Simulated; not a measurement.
**Na2MoO4: field gradients against cell size**

Reference cell: a COD entry, ions relaxed with PBE at fixed cell.

```cif
data_Na2MoO4
_symmetry_space_group_name_H-M 'Fd-3m:1'
_symmetry_Int_Tables_number 227
_cell_length_a 9.1089
_cell_length_b 9.1089
_cell_length_c 9.1089
_cell_angle_alpha 90.000
_cell_angle_beta 90.000
_cell_angle_gamma 90.000
loop_
_atom_site_label
_atom_site_type_symbol
_atom_site_symmetry_multiplicity
_atom_site_Wyckoff_symbol
_atom_site_fract_x
_atom_site_fract_y
_atom_site_fract_z
Na Na 16 c 0.6250 0.6250 0.1250
Mo Mo 8 b 0.0000 0.0000 0.5000
O O 32 e 0.8871 0.8871 0.3871
```

One atom of each set is listed; the run and its k-mesh use a cell of 14 atoms with edges of 6.44, 6.44, 6.44 Å.

The numbers come from a DFT calculation (PBE, plane waves and PAW, scalar-relativistic, 420 eV cutoff, Γ-centred 4×4×4 k-points, Fermi–Dirac smearing 0.02 eV).

The cell is scaled uniformly, and the ions keep their fractional positions. Sites with gradients under 0.05 are left out.

| V/V₀ | Na V_zz (η) | O V_zz (η) |
| --- | --- | --- |
| 0.96 | ? | ? |
| 0.98 | 1.01 (0.00) | 2.29 (0.00) |
| 1.00 | 1.00 (0.00) | 2.43 (0.00) |

Question: Fill in the row for V/V₀ = 0.96 (V_zz in 10²¹ V/m²).

Answer: Na: 1.02 (0.00), O: 2.15 (0.00). Logarithmic slopes d ln|V_zz|/d ln V over the series: Na -0.5, O 3.0. Point charges on a uniformly scaled lattice would give −1; charge that moves in the bonds makes the difference.

The atoms aren't relaxed in the scaled cells (forces up to 0.99 eV/Å): every bond scales with the cell, where a real crystal would keep its stiff bonds nearly fixed.

Without spin–orbit coupling (the program notes it for Mo) the gradients can shift by some per cent, and by up to a factor of two, as the program warns.

Time and hardware: 3 timed runs behind this (inputs of 14 atoms) took 9.3 to 18 s of wall time each, on one thread of Arm Neoverse V2. Launch command: `dft run input.yaml --threads 1 --pin off --max-ram 2560MiB --backend cpu --events-out ev --progress --plain --runs-dir out`. The hosts were shared with other jobs. The program was a development build.
